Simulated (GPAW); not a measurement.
Runs of GPAW 26.7.0 on TiPd. Symmetry: Pm-3m, No. 221, cubic system. The conventional cell has a = 3.180 Å, b = 3.180 Å, c = 3.180 Å, α = 90.00°, β = 90.00°, γ = 90.00°. Pd (site symmetry m-3m) is surrounded by 8 Ti at 2.75 Å. Around Ti (site symmetry m-3m) lie 8 Pd at 2.75 Å. 

| task | level | potentials or basis | spin | cutoff (eV) | band path | band points | spin axis theta (degrees) | spin axis phi (degrees) | eta | gap on the mesh (eV) | pressure (GPa) |
| --- | --- | --- | --- | --- | --- | --- | --- | --- | --- | --- | --- |
| band structure | r2SCAN | GPAW PAW data sets (gpaw-data 1.2.1), pw | SOC, no magnetisation | 600 | GXMGRX,MR | 80 | 90 | 0 | - | - | -3.4 |
| optical spectrum | PBEsol | PAW data sets generated in the run's folder for this functional, pw | off | 400 | - | - | - | - | 0.1 eV | none | - |
| optical spectrum | LDA | the program's PAW data sets (release 1.2.1) made for this functional, pw | off | 400 | - | - | - | - | 0.1 eV | none | - |
| band structure | r4SCAN | GPAW PAW data sets (gpaw-data 1.2.1), pw | SOC, no magnetisation | 600 | GXMGRX,MR | 80 | 0 | 0 | - | - | (a) |
| band structure | rSCAN | GPAW PAW data sets (gpaw-data 1.2.1), pw | SOC, no magnetisation | 600 | GXMGRX,MR | 100 | 90 | 45 | - | - | -3.8 |

Alike in all rows: cell as given; k mesh 7 × 7 × 7; smearing fermi-dirac 0.05 eV.

Task: Fill in the values left out.

Result: (a) -4.4.

Caveats: spin-orbit coupling was added after a scalar SCF, so levels and gaps hold it while energy, forces, pressure and moments don't (some runs); this program's spin-orbit splittings come out too wide for heavy elements (some runs); the PAW data sets were made with another functional, which shifts forces and pressure a little (some runs); the intraband term hangs on this k mesh (some runs); the long-wavelength limit can be off by several per cent where d states take part (some runs).

A k mesh can miss the band edges, and the runs leave out spin-orbit coupling on Pd.

A gap of «none» marks a metal or a gap under the smearing width.

Not every run made on this cell is shown here.

Cost: 5 timed runs behind this (inputs of 2 atoms) took 85 s to 3.4 min of wall time each (median 96 s), on one thread of Arm Neoverse V2 or Intel Xeon at 2.3 GHz. Of these: r2SCAN band structure, 85 s; r4SCAN band structure, 93 s; rSCAN band structure, 96 s. The times give a sense of scale, and aren't a controlled comparison. The hosts were shared with other jobs, which can slow a run.
